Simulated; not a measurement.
## TiSe2 under changes of volume

One of the cells (21.671 Å³/atom); the others are scaled copies at fixed shape and fractional positions:

```xyz
3
Lattice="3.5360 0.0000 0.0000 -1.7680 3.0623 0.0000 0.0000 0.0000 6.0040" Properties=species:S:1:pos:R:3 pbc="T T T"
Se    1.7680    1.0208    4.4718
Se    0.0000    2.0415    1.5322
Ti    0.0000    0.0000    0.0000
```

| Item | Value |
| --- | --- |
| Program | unnamed code |
| Functional | PBEsol |
| Dispersion | D4 |
| Potentials or basis | built-in PAW |
| Cutoff | 420 eV (not typed: the program's choice for these potentials) |
| k mesh | 9 × 9 × 5 |
| Occupations | fermi-dirac, width 0.05 eV |
| Spin | no spin polarisation |

```csv
volume (Å³/atom),energy over the lowest point (meV/atom),pressure (GPa),largest force (eV/Å)
20.371,1.72,1.6,0.563
20.804,0.00,-0.3,0.328
21.237,3.37,-2.1,0.109
21.671,11.32,-3.7,0.095
22.104,23.38,-5.1,0.284
22.538,39.13,-6.4,0.461
22.971,?,?,?
```

Question: What does the run at 22.971 Å³/atom give?

Answer: Energy over the lowest point 58.18 meV/atom; pressure -7.6 GPa; largest force 0.625 eV/Å.

Worked out: A Birch-Murnaghan fit of order 3 (a polynomial in V^(-2/3)) to the other rows has its minimum at 20.73 Å³/atom with B0 = V·E''(V) = 92 GPa and B' = 4.2 at fixed shape and positions, which overstates the stiffness. It gives 58.16 meV/atom at 22.971 Å³/atom, against the run's 58.18, and -dE/dV = -7.6 GPa, against -7.6.

Energies are extrapolated to zero smearing.

Caveats: the PAW data sets come from PBE, with cores solved anew for the run's functional, which leaves a small shift of forces and pressure.

Cost: 7 timed runs behind this (PBEsol+D4 single point; inputs of 3 atoms) took 1.3 to 1.9 s of wall time each (median 1.5 s), on 2 threads of Intel Xeon 6975P-C (Granite Rapids). Launch command: `dft run input.yaml --threads 2 --pin off --max-ram 5120MiB --backend cpu --events-out ev --progress --plain --runs-dir out`. The hosts were shared, so the times are rough. The program was a development build.
